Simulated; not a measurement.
KNbO$_{3}$: O vacancy

The calculation used DFT PBE, scalar-relativistic, plane waves, PAW. (420 eV cutoff, 2×2×2 k-mesh, Gaussian smearing of 0.01 eV, no spin polarisation)

Host crystal, relaxed:

```
K Nb O
1.0
     3.99308    0.00000    0.00000
     0.00000    3.99308    0.00000
     0.00000    0.00000    4.22059
K Nb O
1 1 3
Direct
  0.50000 0.50000 0.50650
  0.00000 0.00000 0.02429
  0.50000 0.00000 0.97260
  0.00000 0.50000 0.97260
  0.00000 0.00000 0.45881
```

Supercell of 40 atoms, rows in host cell vectors: 0 0 -2; 2 0 -1; 0 -2 -1. Atoms relax at the host's cell, keeping the symmetry that the supercell leaves at the site. The cell is small, so energies carry finite-size errors of tenths of an eV. The host's Kohn–Sham gap is 1.59 eV. Atoms are taken from and returned to the elements' standard states.

Defect: O vacancy set at (0.000, 0.000, 0.459) of the host cell. Before relaxation its nearest neighbours are 1 Nb at 1.83 Å.

| charge | E_f at the valence band top (eV) | moment (μB) | largest move (Å) | atoms near the site |
| --- | --- | --- | --- | --- |
| 0 | 5.12 | 0.00 | 0.33 | 1 Nb at 2.17 Å, 1 Nb at 2.40 Å, 4 O at 2.74 Å |

Timing: 5 of the runs behind this needed 4.4 to 88 s of wall time each (median 4.8 s), on 1 to 4 threads of Intel Xeon 6975P-C (Granite Rapids), where recorded. For example: PBE single point (40 atoms), 4.4 s on 4 threads; PBE relaxation (39 atoms), 88 s on 4 threads. Each time covers all that its run computed. Some machines were shared, and the program was a development build.
